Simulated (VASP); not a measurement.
**TiRh: equation of state with PBEsol**

The system is TiRh.

```
Rh Ti
1.0
     2.90826    0.00000    0.00000
     0.00000    2.90826    0.00000
     0.00000    0.00000    3.41266
Rh Ti
1 1
Direct
  0.00000 0.00000 0.00000
  0.50000 0.50000 0.50000
```

| Property | Result |
| --- | --- |
| Program | VASP 6.6.1 |
| Task | equation of state |
| Functional | PBEsol |
| Potentials or basis | VASP PAW PBE potentials, release 64 (Rh_pv, Ti_sv) |
| Cutoff | 520 eV |
| k mesh | 8 × 8 × 8 |
| Occupations | fermi-dirac, width 0.05 eV |
| Spin | no spin polarisation |

| Quantity | Value |
| --- | --- |
| Equilibrium volume | 14.44 Å³/atom |
| Bulk modulus at fixed shape and positions | 209 GPa |
| Pressure derivative of the bulk modulus | 4.4 (rough: it moves with the points fitted) |

Energy against volume, from the lowest point:
```
volume (Å³/atom)  energy (meV/atom)
          13.855              16.79
          14.144               4.18
          14.432               0.00
          14.721               3.39
          15.009              13.58
```

All runs of the series together: 120 s on 1 thread of AMD EPYC 9R45 96-Core Processor (Zen 5) (shared host).

Caveat: the cell was scaled at fixed shape and fractional positions, which overstates the stiffness of a crystal with free parameters, most of all of layers and chains; the PAW data sets were made with another functional, which shifts forces and pressure a little.
